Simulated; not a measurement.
# F interstitial in WO3

What does a F interstitial cost in WO3, and how do its neighbours move? It is set in a cell of 32 host atoms.

Computed with an electronic-structure code (DFT PBE, scalar-relativistic, plane waves, PAW, unless a step's input says otherwise).

2 further runs of the same task are left out: 2 set aside as unsound or not needed.

### Step 1. The system as given

Symmetry: P4/nmm, No. 129, tetragonal system. The conventional cell has a = 5.343 Å, b = 5.343 Å, c = 4.014 Å, α = 90.00°, β = 90.00°, γ = 90.00°. Around W (site symmetry 4mm) lie 5 O at 1.75 to 1.91 Å. O (site symmetry 4mm) is surrounded by 1 W at 1.75 Å. O (site symmetry 2/m) has 2 W at 1.91 Å in its first shell of neighbours.

As a file:

```cif
data_structure
_symmetry_space_group_name_H-M 'P4/nmm:1'
_symmetry_Int_Tables_number 129
_cell_length_a 5.3431
_cell_length_b 5.3431
_cell_length_c 4.0137
_cell_angle_alpha 90.000
_cell_angle_beta 90.000
_cell_angle_gamma 90.000
_cell_volume 114.58
loop_
_atom_site_label
_atom_site_type_symbol
_atom_site_symmetry_multiplicity
_atom_site_Wyckoff_symbol
_atom_site_fract_x
_atom_site_fract_y
_atom_site_fract_z
_atom_site_occupancy
W1 W 2 c 0.50000 0.00000 0.93145 1
O1 O 2 c 0.50000 0.00000 0.49499 1
O2 O 4 d 0.25000 0.25000 0.00000 1
```

It goes back to an entry of the Materials Project, which need not be the stable form.

It is the result of an earlier relaxation at this level (volume 14.32 Å³/atom; gap on the mesh: 0.62 eV).

### Step 2. The gap over the whole zone of the host

input.yaml

```yaml
crystal:
  lattice:
    - [5.3430749888, 0.0, 0.0]
    - [0.0, 5.3430749888, 0.0]
    - [0.0, 0.0, 4.0136922773]
  atoms:
    - { symbol: W, position: [0.5, 0.0, 0.931450046] }
    - { symbol: W, position: [0.0, 0.5, 0.068549954] }
    - { symbol: O, position: [0.5, 0.0, 0.494988208] }
    - { symbol: O, position: [0.0, 0.5, 0.505011792] }
    - { symbol: O, position: [0.25, 0.25, 0.0] }
    - { symbol: O, position: [0.25, 0.75, 0.0] }
    - { symbol: O, position: [0.75, 0.75, 0.0] }
    - { symbol: O, position: [0.75, 0.25, 0.0] }
basis:
  ecutwfc: 420
  xc_grid: 2
kpoints:
  mp_grid: { grid: [6, 6, 8] }
  band_path: { path: [VBM, CBM], npoints: 2 }
hamiltonian:
  xc: pbe
scf:
  occupations: { method: gaussian, width: 0.01 }
output:
  forces: true
  stress: true
  eigenvalues: true
```

Started as:

```bash
$ dft run input.yaml --threads 4 --pin off --max-ram 10240MiB --backend cpu --events-out ev --progress --plain --runs-dir out
```

Standard output, shortened:

```text
[...]
SCF converged after 8 iterations
Free energy (F): -24176.779211 eV
[...]
E sigma→0 (E₀):  -24176.779211 eV
Fermi energy:    6.042273 eV
[...]
--- Forces (eV/Å), atoms counted from 1 ---
  atom   1  W      0.00000000     0.00000000    -0.00170987
  atom   2  W      0.00000000     0.00000000     0.00170987
  atom   3  O      0.00000000     0.00000000     0.00034021
  atom   4  O      0.00000000     0.00000000    -0.00034021
  atom   5  O      0.00000000     0.00000000     0.00000000
  atom   6  O      0.00000000    -0.00000000    -0.00000000
  atom   7  O      0.00000000     0.00000000    -0.00000000
  atom   8  O      0.00000000    -0.00000000     0.00000000
[...]
--- Stress (GPa, compression-positive) ---
        0.014171       0.000000       0.000000
        0.000000       0.014171       0.000000
        0.000000       0.000000       0.028612
  P = ⅓ Tr σ = 0.0190 GPa (0.190 kbar)
--- Band table (eV; the first three rows and the last of 50) ---
[...]
```

It took 18 s on 4 threads of Intel Xeon at 2.50GHz (Skylake/Cascade Lake), shared host; peak memory 0.54 GiB.

bands.tsv puts the valence top at k = (0.000, 0.000, 0.500) and the conduction bottom at (0.000, 0.000, 0.000) (fractions of the reciprocal vectors), 0.617 eV apart.

### Step 3. Dielectric tensors of the host

input.yaml: that of step 2 with these lines changed.

```diff
@@ -16,6 +16,4 @@
   ecutwfc: 420
-  xc_grid: 2
 kpoints:
   mp_grid: { grid: [6, 6, 8] }
-  band_path: { path: [VBM, CBM], npoints: 2 }
 hamiltonian:
@@ -23,6 +21,7 @@
 scf:
-  occupations: { method: gaussian, width: 0.01 }
-output:
-  forces: true
-  stress: true
-  eigenvalues: true
+  occupations: { method: fixed }
+output: {}
+phonons:
+  method: dfpt
+  dielectric: true
+  rigid_motions: translations
```

Started as:

```bash
$ dft run input.yaml --threads 4 --pin off --max-ram 10240MiB --backend cpu --events-out ev --progress --plain --runs-dir out
```

Standard output, shortened:

```text
Warning: RAYON_NUM_THREADS=4 ignored (pool sized by the plan → 4); use --threads N
[...]
Pseudopotentials: kind: paw
Pseudopotential: W, paw, valence charge 14, recommended cutoff 420 eV (normal), W.paw
Pseudopotential: O, paw, valence charge 6, recommended cutoff 420 eV (normal), O.paw
Functional definition: PBE
[...]
Crystal: 8 atoms, lattice volume = 114.585 Å³
Basis set: ecut = 420 eV, 2189 PW (Γ), exchange–correlation on 72×72×54 points (8 copies of the dense FFT grid, shifted against one another)
Bands: 40, of which v1, the nominal top of the filled ones, is band 32 counted from 1 (31 counted from 0)
Symmetry: 16 space group operations
k-points: 148 of 288 (irreducible under 1 space group operation, time reversal used)
[...]
SCF iter   1: F=—  HF=-24176.778820 eV  |F-HF|=—  |Δ(HF+E_count)|=         —  Δρ=2.85e-3  dr2=5.83e-3  ethr=1.77e-3  ⟨swp⟩=4.9  Hψ=21482  notcnv=0  defer=836
[...]
WARN: field response: ε∞ stands inside a basis, on 10×10×12 points; the force constants stand on the 6×6×8 k-mesh, whose period is 11.68 times the interband length at k = (0.0000, 0.0000, 0.0000), direct gap 0.623 eV, under 14: take them and everything formed from them as unconverged, and [...]
        238.85      1             0.2780
        243.72      1             0.0000
        305.90      1             0.8478
        310.56      1             1.4732
        335.41      1            12.1215
        354.77      2             0.0000
        382.69      1            17.7983
        453.51      1             0.0000
        453.62      1             0.0000
        571.37      1           101.7641
        802.26      1            66.5278
        804.58      1             0.0000
        902.78      1           247.3988
       1009.97      1             0.0937
  optical modes at Γ + LO–TO along q̂ = [0.0000, 0.0000, 1.0000]:
      ω (cm⁻¹)  modes    IR ((D/Å)²/amu)
       -164.74      2           325.1314
        -12.90      1             0.0000
        142.52      1             0.0000
        238.40      2             0.0000
        238.85      2             0.5560
        243.72      1             0.0000
        310.56      2             2.9464
        354.77      2             0.0000
        380.83      1             4.8762
        453.51      1             0.0000
        453.62      1             0.0000
        571.37      2           203.5283
        804.58      1             0.0000
        968.80      1            71.7530
       1010.90      1             2.1139
```

Wall time 6.7 min (4 threads of Intel Xeon at 2.50GHz (Skylake/Cascade Lake), shared host); peak memory 2.7 GiB.

### Step 4. The perfect supercell

input.yaml

```yaml
crystal:
  lattice:
    - [0.0, 0.0, 8.0273845546]
    - [5.3430749888, 5.3430749888, 4.0136922773]
    - [-5.3430749888, 5.3430749888, 4.0136922773]
  atoms:
    - { symbol: W, position: [0.965725023, 0.75, 0.25] }
    - { symbol: W, position: [0.465725023, 0.75, 0.25] }
    - { symbol: W, position: [0.965725023, 0.25, 0.75] }
    - { symbol: W, position: [0.465725023, 0.25, 0.75] }
    - { symbol: W, position: [0.784274977, 0.25, 0.25] }
    - { symbol: W, position: [0.284274977, 0.25, 0.25] }
    - { symbol: W, position: [0.784274977, 0.75, 0.75] }
    - { symbol: W, position: [0.284274977, 0.75, 0.75] }
    - { symbol: O, position: [0.247494104, 0.25, 0.75] }
    - { symbol: O, position: [0.747494104, 0.25, 0.75] }
    - { symbol: O, position: [0.247494104, 0.75, 0.25] }
    - { symbol: O, position: [0.747494104, 0.75, 0.25] }
    - { symbol: O, position: [0.002505896, 0.75, 0.75] }
    - { symbol: O, position: [0.502505896, 0.75, 0.75] }
    - { symbol: O, position: [0.002505896, 0.25, 0.25] }
    - { symbol: O, position: [0.502505896, 0.25, 0.25] }
    - { symbol: O, position: [0.875, 0.25, 0.0] }
    - { symbol: O, position: [0.375, 0.25, 0.0] }
    - { symbol: O, position: [0.875, 0.75, 0.5] }
    - { symbol: O, position: [0.375, 0.75, 0.5] }
    - { symbol: O, position: [0.625, 0.5, 0.25] }
    - { symbol: O, position: [0.125, 0.5, 0.25] }
    - { symbol: O, position: [0.625, 0.0, 0.75] }
    - { symbol: O, position: [0.125, 0.0, 0.75] }
    - { symbol: O, position: [0.625, 0.75, 0.0] }
    - { symbol: O, position: [0.125, 0.75, 0.0] }
    - { symbol: O, position: [0.625, 0.25, 0.5] }
    - { symbol: O, position: [0.125, 0.25, 0.5] }
    - { symbol: O, position: [0.875, 0.5, 0.75] }
    - { symbol: O, position: [0.375, 0.5, 0.75] }
    - { symbol: O, position: [0.875, 0.0, 0.25] }
    - { symbol: O, position: [0.375, 0.0, 0.25] }
basis:
  ecutwfc: 420
  xc_grid: 2
kpoints:
  mp_grid: { grid: [2, 2, 2], shift: [0.0, 0.0, 0.0] }
hamiltonian:
  xc: pbe
scf:
  occupations: { method: gaussian, width: 0.01 }
output:
  forces: true
  stress: true
  eigenvalues: true
```

Started as:

```bash
$ dft run input.yaml --threads 4 --pin off --max-ram 10240MiB --backend cpu --events-out ev --progress --plain --runs-dir out
```

Standard output, shortened:

```text
Warning: RAYON_NUM_THREADS=4 ignored (pool sized by the plan → 4); use --threads N
[...]
[... 4 set-up lines as earlier in the session ...]
[...]
Crystal: 32 atoms, lattice volume = 458.339 Å³
Basis set: ecut = 420 eV, 8957 PW (Γ), exchange–correlation on 108×120×120 points (8 copies of the dense FFT grid, shifted against one another)
Bands: 160, of which v1, the nominal top of the filled ones, is band 128 counted from 1 (127 counted from 0)
Symmetry: 64 space group operations
Space group: P4/nmm (ITA 129), of the structure as read, at distance tolerance 7.7e-5 Å
k-points: 4 of 8
[...]
SCF iter   1: F=—  HF=-96707.001111 eV  |F-HF|=—  |Δ(HF+E_count)|=         —  Δρ=2.82e-3  dr2=2.36e-2  ethr=1.77e-3  ⟨swp⟩=6.0  Hψ=2357  notcnv=0  defer=82
[...]
SCF iter   8: F=-96707.002160 eV  HF=-96707.002160 eV  |F-HF|=4.93e-9  |Δ(HF+E_count)|=   2.05e-7  Δρ=2.44e-6  dr2=5.20e-8  ethr=3.91e-11  ⟨swp⟩=9.0  Hψ=2485  notcnv=0
[...]
SCF converged after 8 iterations
Free energy (F): -96707.002160 eV
[...]
E sigma→0 (E₀):  -96707.002160 eV
Fermi energy:    6.042602 eV
[...]
--- Forces (eV/Å), atoms counted from 1 ---
  atom   1  W      0.00000000    -0.00000000    -0.06960479
  atom   2  W      0.00000000    -0.00000000    -0.06960479
  atom   3  W      0.00000000    -0.00000000    -0.06960479
  atom   4  W      0.00000000    -0.00000000    -0.06960479
  atom   5  W      0.00000000    -0.00000000     0.06960479
  atom   6  W      0.00000000    -0.00000000     0.06960479
  atom   7  W      0.00000000    -0.00000000     0.06960479
  atom   8  W      0.00000000    -0.00000000     0.06960479
[...]
--- Stress (GPa, compression-positive) ---
        0.045527       0.000000       0.000000
        0.000000       0.045527       0.000000
        0.000000       0.000000       0.105610
  P = ⅓ Tr σ = 0.0656 GPa (0.656 kbar)
--- Band table (eV) ---
[...]
```

Wall time 10 s (4 threads of Intel Xeon at 2.50GHz (Skylake/Cascade Lake), shared host); peak memory 1.5 GiB.

The supercell's rows, in vectors of the relaxed cell: 0 0 2; 1 1 1; -1 1 1.

### Step 5. Setting up the defect

The extra atom is put at (0.250, 0.000, 0.000) of the supercell, the middle of a void of radius 2.67 Å. A small random displacement (spread 0.06 Å) lets the symmetry of the site break. Its neighbours are 4 O at 2.67 Å.

### Step 6. Relaxing the defect

input.yaml

```yaml
crystal:
  lattice:
    - [0.0, 0.0, 8.0273845546]
    - [5.3430749888, 5.3430749888, 4.0136922773]
    - [-5.3430749888, 5.3430749888, 4.0136922773]
  atoms:
    - { symbol: W, position: [0.965725023, 0.75, 0.25] }
    - { symbol: W, position: [0.465725023, 0.75, 0.25] }
    - { symbol: W, position: [0.965725023, 0.25, 0.75] }
    - { symbol: W, position: [0.465725023, 0.25, 0.75] }
    - { symbol: W, position: [0.784274977, 0.25, 0.25] }
    - { symbol: W, position: [0.284274977, 0.25, 0.25] }
    - { symbol: W, position: [0.784274977, 0.75, 0.75] }
    - { symbol: W, position: [0.284274977, 0.75, 0.75] }
    - { symbol: O, position: [0.2571455841, 0.2389630036, 0.7554160632], spin: 0.077 }
    - { symbol: O, position: [0.747494104, 0.25, 0.75] }
    - { symbol: O, position: [0.2449300177, 0.7556392371, 0.2461887627], spin: 0.077 }
    - { symbol: O, position: [0.747494104, 0.75, 0.25] }
    - { symbol: O, position: [0.002505896, 0.75, 0.75] }
    - { symbol: O, position: [0.5006919848, 0.7579310553, 0.7624641152], spin: 0.077 }
    - { symbol: O, position: [0.0058004921, 0.2453163085, 0.2537042934], spin: 0.077 }
    - { symbol: O, position: [0.502505896, 0.25, 0.25] }
    - { symbol: O, position: [0.886568961, 0.2457143663, -0.00353158], spin: 0.077 }
    - { symbol: O, position: [0.3705480332, 0.2485625484, 0.0030159435], spin: 0.077 }
    - { symbol: O, position: [0.875, 0.75, 0.5] }
    - { symbol: O, position: [0.375, 0.75, 0.5] }
    - { symbol: O, position: [0.625, 0.5, 0.25] }
    - { symbol: O, position: [0.125, 0.5, 0.25] }
    - { symbol: O, position: [0.6323504293, 0.0017341786, 0.7384965674], spin: 0.077 }
    - { symbol: O, position: [0.1219006671, 0.0167249091, 0.7600189472], spin: 0.077 }
    - { symbol: O, position: [0.6500414562, 0.736728727, -0.0139164085], spin: 0.077 }
    - { symbol: O, position: [0.1236777537, 0.7471904612, 0.0107539665], spin: 0.077 }
    - { symbol: O, position: [0.625, 0.25, 0.5] }
    - { symbol: O, position: [0.125, 0.25, 0.5] }
    - { symbol: O, position: [0.875, 0.5, 0.75] }
    - { symbol: O, position: [0.375, 0.5, 0.75] }
    - { symbol: O, position: [0.8685762342, 0.0102813598, 0.2472955157], spin: 0.077 }
    - { symbol: O, position: [0.378369181, 0.0072761062, 0.2480998175], spin: 0.077 }
    - { symbol: F, position: [0.2299141265, 0.0017344717, 0.0306090402], spin: 0.077 }
  host:
    lattice:
      - [5.3430749888, 0.0, 0.0]
      - [0.0, 5.3430749888, 0.0]
      - [0.0, 0.0, 4.0136922773]
    atoms:
      - { symbol: W, position: [0.5, 0.0, 0.931450046] }
      - { symbol: W, position: [0.0, 0.5, 0.068549954] }
      - { symbol: O, position: [0.5, 0.0, 0.494988208] }
      - { symbol: O, position: [0.0, 0.5, 0.505011792] }
      - { symbol: O, position: [0.25, 0.25, 0.0] }
      - { symbol: O, position: [0.25, 0.75, 0.0] }
      - { symbol: O, position: [0.75, 0.75, 0.0] }
      - { symbol: O, position: [0.75, 0.25, 0.0] }
basis:
  ecutwfc: 420
  xc_grid: 2
kpoints:
  mp_grid: { grid: [2, 2, 2], shift: [0.0, 0.0, 0.0] }
hamiltonian:
  xc: pbe
scf:
  occupations: { method: gaussian, width: 0.01 }
output:
  forces: true
  stress: false
  eigenvalues: true
  populations: true
  charged_corrections: { defect_position: [0.25, 0.0, 0.0] }
  write_density: true
  write_potential: true
  elf: true
  volumetric_format: npy
magnetization:
  spin_polarized: true
relax:
  adjacent_minimum: "off"
  f_tol: 0.025
  max_steps: 45
```

Started as:

```bash
$ dft run input.yaml --threads 4 --pin off --max-ram 10240MiB --backend cpu --events-out ev --progress --plain --runs-dir out
```

Standard output, shortened:

```text
Warning: RAYON_NUM_THREADS=4 ignored (pool sized by the plan → 4); use --threads N
[...]
[... 3 set-up lines as earlier in the session ...]
Pseudopotential: F, paw, valence charge 7, recommended cutoff 420 eV (normal), F.paw
[... 1 set-up line as earlier in the session ...]
[...]
Crystal: 33 atoms, lattice volume = 458.339 Å³
Basis set: ecut = 420 eV, 8957 PW (Γ), exchange–correlation on 108×120×120 points (8 copies of the dense FFT grid, shifted against one another)
Bands: 166, of which v1, the nominal top of the filled ones, is band 132 counted from 1 (131 counted from 0)
Symmetry: 1 space group operations
Space group: P1 (ITA 1), of the structure as read, at distance tolerance 7.7e-5 Å
Magnetic group: BNS 1.1 (UNI 1), of the structure as read, at distance tolerance 7.7e-5 Å
k-points: 8
[...]
Starting moments: Σ|m| = 1.001 μB on 13 of 33 sites
[...]
SCF iter   1: F=—  HF=-97495.600464 eV  |F-HF|=—  |Δ(HF+E_count)|=         —  Δρ=7.14e-2 (↑6.66e-2 ↓7.14e-2)  dr2=1.00e2  dr2_m=5.61e-1  M=0.430 μB ∫|m|=1.074 μB  β_m=0.30  ethr=3.10e-3  ⟨swp⟩=6.4  Hψ=9125  notcnv=0  defer=196
[...]
spin=Collinear: Kerker preconditioning applied to the charge; magnetization (m = ρ↑ − ρ↓) channel mixes plain (no charge-response kernel on spin).
[...]
spin=Collinear: Resta preconditioning applied to the charge; magnetization (m = ρ↑ − ρ↓) channel mixes plain (no charge-response kernel on spin).
[...]
SCF iter  43: F=-97510.319746 eV  HF=-97510.319755 eV  |F-HF|=9.24e-6  |Δ(HF+E_count)|=   5.31e-7  Δρ=4.50e-5 (↑1.54e-5 ↓4.50e-5)  dr2=1.11e-5  dr2_m=1.57e-6  M=1.000 μB ∫|m|=1.167 μB  β_m=0.71  ethr=1.16e-9  ⟨swp⟩=8.2  Hψ=18781  notcnv=0
```

(Part 1 of 2 ends here.)
